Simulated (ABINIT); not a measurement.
# SnSeS (P3m1) in ABINIT: band structure with TB-mBJ

Aim: the band structure of SnSeS with TB-mBJ.

Everything below comes from runs of ABINIT 10.8.3 (patched build). Logs are shortened: lines on timing, memory, paths and dates and some standing lists are left out, and cuts for length are marked. The log counts tension as positive stress, the text compression.

**1. The crystal as given**

It takes space group P3m1 (No. 156, trigonal). Conventional cell: a = 3.760 Å, b = 3.760 Å, c = 6.364 Å, α = 90.00°, β = 90.00°, γ = 120.00°. Around Sn (site symmetry 3m) lie 3 S at 2.61 Å and 3 Se at 2.69 Å. Se (site symmetry 3m) is surrounded by 3 Sn at 2.69 Å. S (site symmetry 3m) is surrounded by 3 Sn at 2.61 Å.

The cell comes from a database or a generator and needn't be the stable form of this composition.

**2. Band structure, TB-mBJ**

The input, run.abi:

```
# Datasets: ground state, then fixed potential
ndtset 2

# Pseudopotentials
pp_dirpath "./"
pseudos "Sn.LDA_PW-JTH.xml, Se.LDA_PW-JTH.xml, S.LDA_PW-JTH.xml"

# Structure
acell 7.105753295 7.1057532949 12.0262643192
rprim
     1.0000000000     0.0000000000     0.0000000000
    -0.5000000000     0.8660254038     0.0000000000
     0.0000000000     0.0000000000     1.0000000000
ntypat 3
znucl 50 34 16
natom 3
typat 1 2 3
xred
     0.3333333333     0.6666666667     0.0076460600
     0.0000000000     0.0000000000     0.7577104000
     0.6666666667     0.3333333333     0.2346445400

# Plane-wave basis
ecut 26.0
pawecutdg 48.0

# Exchange and correlation
ixc -208012
usekden 1
pawxcdev 0

# Bands and occupations
occopt 3
tsmear 0.00183747

# SCF cycle
nstep 100
diemix 0.3
optforces 0
optstress 0

# Output
iomode 3
prtwf 0
prteig 0
prtebands 0
prtden1 1
prtkden1 1

# Dataset 1
kptopt1 1
ngkpt1 7 7 3
nshiftk1 1
shiftk1 0.0 0.0 0.0
nband1 17
tolvrs1 1.0e-7

# Dataset 2: bands along G-M-K-G-A-L-H-A
iscf2 -2
getden2 1
getkden2 1
nband2 23
nbdbuf2 4
tolwfr2 1.0e-11
kptopt2 -7
ndivsm2 6
prteig2 1
kptbounds2
     0.0000000000     0.0000000000     0.0000000000
     0.5000000000     0.0000000000     0.0000000000
     0.3333333333     0.3333333333     0.0000000000
     0.0000000000     0.0000000000     0.0000000000
     0.0000000000     0.0000000000     0.5000000000
     0.5000000000     0.0000000000     0.5000000000
     0.3333333333     0.3333333333     0.5000000000
     0.0000000000     0.0000000000     0.5000000000
```

Potentials or basis: JTH PAW LDA v2.0.

On the command line:

```bash
abinit run.abi > log 2>&1
```

run.abo:

```text
.Version 10.8.3 of ABINIT
 DATASET    1 : space group P3 m 1 (#156); Bravais hP (primitive hexag.)
================================================================================
 Values of the parameters that define the memory need for DATASET  1.
     intxc =       0    ionmov =       0      iscf =       7    lmnmax =      18
     lnmax =       6     mgfft =      60  mpssoang =       3    mqgrid =    3751
     natom =       3  nloc_mem =       2    nspden =       1   nspinor =       1
    nsppol =       1      nsym =       6    n1xccc =       1    ntypat =       3
    occopt =       3   xclevel =       2
       mpw =        3346          nfft =       77760          nkpt =          20
 PAW method is used; the additional fine FFT grid is defined by:
   mgfftf=        80    nfftf =    184320
================================================================================
================================================================================

 DATASET    2 : space group P3 m 1 (#156); Bravais hP (primitive hexag.)
================================================================================
 Values of the parameters that define the memory need for DATASET  2.
     intxc =       0    ionmov =       0      iscf =      -2    lmnmax =      18
     lnmax =       6     mgfft =      60  mpssoang =       3    mqgrid =    3751
     natom =       3  nloc_mem =       2    nspden =       1   nspinor =       1
    nsppol =       1      nsym =       6    n1xccc =       1    ntypat =       3
    occopt =       3   xclevel =       2
       mpw =        3370          nfft =       77760          nkpt =          73
 PAW method is used; the additional fine FFT grid is defined by:
   mgfftf=        80    nfftf =    184320
================================================================================
================================================================================

--------------------------------------------------------------------------------
------------- Echo of variables that govern the present computation ------------
--------------------------------------------------------------------------------
 -outvars: echo values of preprocessed input variables --------
            acell      7.1057532950E+00  7.1057532949E+00  1.2026264319E+01 Bohr
              amu      1.18710000E+02  7.89600000E+01  3.20660000E+01
           diemix      3.00000000E-01
             ecut      2.60000000E+01 Hartree
           getden1          0
           getden2          1
          getkden1          0
          getkden2          1
             iscf1          7
             iscf2         -2
                       outvar_i_n : Printing only first  50 k-points.
              ixc     -208012
           jdtset        1    2
                       outvar_i_n : Printing only first  50 k-points.
           kptopt1          1
[... 937 lines left out ...]
       0.333333333300      0.666666666700      0.007646060000
      -0.000000000033      0.000000000033      0.757710400000
       0.666666666633      0.333333333367      0.234644540000

 cartesian coordinates (angstrom) at end:
    1     -0.00000000017037     2.17095404547771     0.04865971703508
    2     -0.00000000018801     0.00000000010855     4.82208793267826
    3      1.88010135355178     1.08547702279313     1.49328372001076
 length scales=  7.105753295000  7.105753294900 12.026264319200 bohr
              =  3.760202707462  3.760202707409  6.364025005699 angstroms
 Eigenvalues (hartree) for nkpt=  73  k points:
 kpt#   1, nband= 23, wtk=  1.00000, kpt=  0.0000  0.0000  0.0000 (reduced coord)
  -0.69400   -0.69400   -0.69147   -0.69114   -0.69114   -0.40256   -0.34359   -0.09647
   0.06029    0.06029    0.08430    0.09613    0.09613    0.17481    0.24795    0.29840
   0.29840    0.41505    0.43956    0.43956    0.49473    0.51304    0.51333
 kpt#   2, nband= 23, wtk=  1.00000, kpt=  0.0417  0.0000  0.0000 (reduced coord)
  -0.69403   -0.69398   -0.69145   -0.69115   -0.69113   -0.40193   -0.34315   -0.09643
   0.05555    0.05885    0.08377    0.09263    0.09623    0.17879    0.25196    0.29681
   0.29984    0.41675    0.43462    0.44066    0.49511    0.50353    0.51097
 kpt#   3, nband= 23, wtk=  1.00000, kpt=  0.0833  0.0000  0.0000 (reduced coord)
  -0.69412   -0.69392   -0.69139   -0.69117   -0.69110   -0.40005   -0.34185   -0.09642
   0.04322    0.05489    0.07886    0.08724    0.09635    0.18793    0.26169    0.29414
   0.30391    0.41866    0.42547    0.44373    0.48664    0.49672    0.50747
 kpt#   4, nband= 23, wtk=  1.00000, kpt=  0.1250  0.0000  0.0000 (reduced coord)
  -0.69430   -0.69383   -0.69135   -0.69118   -0.69105   -0.39695   -0.33980   -0.09673
   0.02690    0.04918    0.06650    0.08595    0.09613    0.19700    0.27020    0.29725
   0.30993    0.40657    0.42940    0.44822    0.47298    0.49485    0.50670
 kpt#   5, nband= 23, wtk=  1.00000, kpt=  0.1667  0.0000  0.0000 (reduced coord)
[... 261 lines left out ...]
   0.03410    0.04258    0.04854    0.07557    0.09319    0.20700    0.27293    0.30500
   0.31108    0.39584    0.42760    0.44363    0.47564    0.52370    0.53646
 kpt#  71, nband= 23, wtk=  1.00000, kpt=  0.0476  0.0476  0.5000 (reduced coord)
  -0.69412   -0.69392   -0.69140   -0.69118   -0.69110   -0.39704   -0.34784   -0.07727
   0.04017    0.04887    0.05455    0.08494    0.09587    0.20621    0.26241    0.29797
   0.30055    0.40918    0.42968    0.43627    0.47910    0.52756    0.53920
 kpt#  72, nband= 23, wtk=  1.00000, kpt=  0.0238  0.0238  0.5000 (reduced coord)
  -0.69402   -0.69397   -0.69146   -0.69115   -0.69112   -0.39887   -0.34918   -0.07578
   0.04019    0.05668    0.05863    0.09373    0.09712    0.20411    0.25303    0.29411
   0.29476    0.42245    0.43049    0.43167    0.47453    0.53645    0.55026
 kpt#  73, nband= 23, wtk=  1.00000, kpt=  0.0000  0.0000  0.5000 (reduced coord)
  -0.69399   -0.69399   -0.69148   -0.69113   -0.69113   -0.39948   -0.34964   -0.07531
   0.03997    0.05988    0.05988    0.09740    0.09740    0.20298    0.24914    0.29301
   0.29301    0.42980    0.42980    0.43030    0.46994    0.54525    0.54882

== END DATASET(S) ==============================================================
================================================================================

 -outvars: echo values of variables after computation  --------
            acell      7.1057532950E+00  7.1057532949E+00  1.2026264319E+01 Bohr
           etotal1    -7.1760226604E+01
            fcart1     9.9999999999E+99  9.9999999999E+99  9.9999999999E+99
                       9.9999999999E+99  9.9999999999E+99  9.9999999999E+99
                       9.9999999999E+99  9.9999999999E+99  9.9999999999E+99
            rprim      1.0000000000E+00  0.0000000000E+00  0.0000000000E+00
                      -5.0000000000E-01  8.6602540380E-01  0.0000000000E+00
                       0.0000000000E+00  0.0000000000E+00  1.0000000000E+00
           strten1     9.9999999999E+99  9.9999999999E+99  9.9999999999E+99
                       9.9999999999E+99  9.9999999999E+99  9.9999999999E+99
           xangst     -1.7037112762E-10  2.1709540455E+00  4.8659717035E-02
                      -1.8801035966E-10  1.0854759074E-10  4.8220879327E+00
                       1.8801013536E+00  1.0854770228E+00  1.4932837200E+00
             xred      3.3333333330E-01  6.6666666670E-01  7.6460600000E-03
                      -3.3333410106E-11  3.3333299084E-11  7.5771040000E-01
                       6.6666666663E-01  3.3333333337E-01  2.3464454000E-01
 Calculation completed.
```

Wall time 12 min (1 thread of Arm Neoverse V2, shared host); peak memory 0.25 GiB.

Results:

| Item | Value |
| --- | --- |
| Band gap on the k mesh | 1.60 eV, indirect (least direct gap 2.03 eV) |
| Band gap along the path | 1.56 eV, indirect (least direct gap 2.05 eV) |
| Valence electrons inside the program's atomic spheres | Sn 11.77; Se 4.00; S 3.57 |

Levels at the corners of the path, in eV from the valence-band top:
| point | band 9 | band 10 | band 11 | band 12 | band 13 | band 14 | band 15 | band 16 | band 17 | band 18 |
| --- | --- | --- | --- | --- | --- | --- | --- | --- | --- | --- |
| Γ | -1.01 | -1.01 | -0.36 | -0.03 | -0.03 | 2.11 | 4.10 | 5.47 | 5.47 | 8.64 |
| M | -4.16 | -2.47 | -2.43 | -0.81 | -0.33 | 1.72 | 4.87 | 6.40 | 6.43 | 7.46 |
| K | -3.54 | -3.29 | -3.13 | -1.21 | -1.01 | 2.32 | 6.93 | 6.99 | 7.59 | 8.68 |
| Γ | -1.01 | -1.01 | -0.36 | -0.03 | -0.03 | 2.11 | 4.10 | 5.47 | 5.47 | 8.64 |
| A | -1.56 | -1.02 | -1.02 | 0.00 | 0.00 | 2.87 | 4.13 | 5.32 | 5.32 | 9.05 |
| L | -4.38 | -2.40 | -1.92 | -0.69 | -0.50 | 1.56 | 5.16 | 5.95 | 6.53 | 6.89 |
| H | -3.79 | -3.57 | -3.29 | -0.63 | -0.44 | 2.85 | 5.79 | 5.82 | 7.28 | 9.20 |
| A | -1.56 | -1.02 | -1.02 | 0.00 | 0.00 | 2.87 | 4.13 | 5.32 | 5.32 | 9.05 |

Caveat: the constant c of TB-mBJ comes from the pseudo density here, which moves gaps by up to 0.3 eV between sets of potentials; spin-orbit coupling is left out, which moves the levels of the heavy elements.
